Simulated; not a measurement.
## SCF settings study, C

We look at C: an experimental structure (space group Fd-3m), with 2 atoms per cell. Source: COD entry 9008564; it may be a high-temperature, high-pressure or metastable form.

```yaml
crystal:
  lattice:
    - [0.00000, 1.78340, 1.78340]
    - [1.78340, 0.00000, 1.78340]
    - [1.78340, 1.78340, 0.00000]
  atoms:
    - { symbol: C, position: [0.50000, 0.50000, 0.50000] }
    - { symbol: C, position: [0.75000, 0.75000, 0.75000] }
```

Site labels below count the atoms in this order, from 1.

Level of theory: DFT, PBE, PAW, plane waves, scalar-relativistic in a development build ahead of 0.2.0.

| Item | Value |
| --- | --- |
| Plane-wave cutoff | 420 eV |
| k-point mesh | 12×12×12 (Γ-centred) |
| Occupations | Fermi–Dirac smearing, 0.1 eV |
| Valence electrons | 8 |
| Spin | off |

The starting density is a sum of atomic densities corrected by a trained network, so it is already close to self-consistency.

Gaps of semilocal functionals run low against measured ones.

Launched as:
```sh
dft run input.yaml --threads 2 --pin off --max-ram 5120MiB --backend cpu --events-out ev --progress --plain --runs-dir out
```

Machine: 2 threads of Arm Neoverse V1 (shared host).

Each row changes the named settings. The search for lower states is off throughout, and rows that name a mixer don't switch to direct minimisation unless they say so. “A, then B” is a new run with the settings A changed by B. Counts include iterations that the program adds to test a close or to solve more bands, and some failed runs stop two short of their limit.

| settings | iteration limit | outcome | wall time (s) | result against the default run |
| --- | --- | --- | --- | --- |
| default SCF settings | default | converged in 6 iterations | 0.53 | reference |
| Broyden, β 0.3, preconditioner local Kerker | 60 | converged in 4 iterations | 0.37 | the same free energy |
| Broyden, β 3.0, history 8 | 60 | input refused | 0.03 | invalid value for `scf.mixing.beta`: must be finite and in (0, 1]; got 3 |
| Broyden, β 3.0, history 8, then β lowered to 0.75 | 60 | converged in 4 iterations | 0.37 | the same free energy |
| tetrahedron occupations | 60 | converged in 5 iterations | 0.41 | free energy unchanged, zero-width estimate unchanged |
| linear mixing, β 0.2, no preconditioner | 60 | converged in 16 iterations | 0.57 | the same free energy |
| cutoff 520 eV | default | converged in 6 iterations | 0.48 | free energy shifted by -3.3 meV/atom |
| fixed occupations | 60 | converged in 6 iterations | 0.41 | free energy unchanged, zero-width estimate unchanged |
| direct minimisation | 150 | converged in 4 iterations | 0.64 | the same free energy |
| linear mixing, β 0.7, Kerker | 60 | converged in 6 iterations | 0.41 | the same free energy |
| one k-point (Gamma), no switch to direct minimisation | 60 | converged in 6 iterations | 0.2 | free energy shifted by +14919 meV/atom, pressure 329.7 GPa against 1.8 |
| Broyden, β 0.5, preconditioner Kerker scaled by the density of states | 60 | converged in 5 iterations | 0.39 | the same free energy |

With the default settings (MSR1 mixing, preconditioner none) the run converges, with a gap of 4.16 eV on the k-mesh. At the default threshold and band count the same state takes 4 iterations at best (“Broyden, β 0.3, preconditioner local Kerker”) and 16 at worst (“linear mixing, β 0.2, no preconditioner”). 1 of 12 runs gave no result.
